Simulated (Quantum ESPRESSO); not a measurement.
Runs of Quantum ESPRESSO 7.5 on TaIn2Se2. The cell holds a slab with vacuum, 5 atoms: a = 3.441 Å, b = 3.441 Å, c = 24.348 Å, α = 90.00°, β = 90.00°, γ = 120.00°. 

```csv
level,form of the LDA correlation,gap on the mesh (eV),largest force (eV/Å),work function (eV)
LDA,PZ81,none,(a),3.87
rev-vdW-DF2,-,none,0.34,3.72
revPBE,-,none,0.62,3.38
PBEsol,-,none,0.34,3.63
PW91,-,none,0.45,3.57
AM05,-,none,0.30,(b)
RPBE,-,none,0.66,3.36
```

Alike in all rows: task work function; potentials or basis SG15 PBE 1.2; no spin polarisation; cell as given; k mesh 7 × 7 × 1; cutoff (eV) 1020; smearing fermi-dirac 0.05 eV.

Question: Estimate the missing entries.

Answer: (a) 0.41; (b) 3.51.

Caveats: the potentials were made for another functional, which shifts forces and pressure.

A k mesh can miss the band edges, and the runs leave out spin-orbit coupling on In, Se, Ta.

A gap of «none» marks a metal or a gap under the smearing width.

Runs at the PBE level aren't shown here.

Timing: 7 timed runs behind this took 94 s to 4.9 min of wall time each (median 1.7 min), on 2 MPI ranks of Arm Neoverse V2. The hosts were shared with other jobs, which can slow a run.
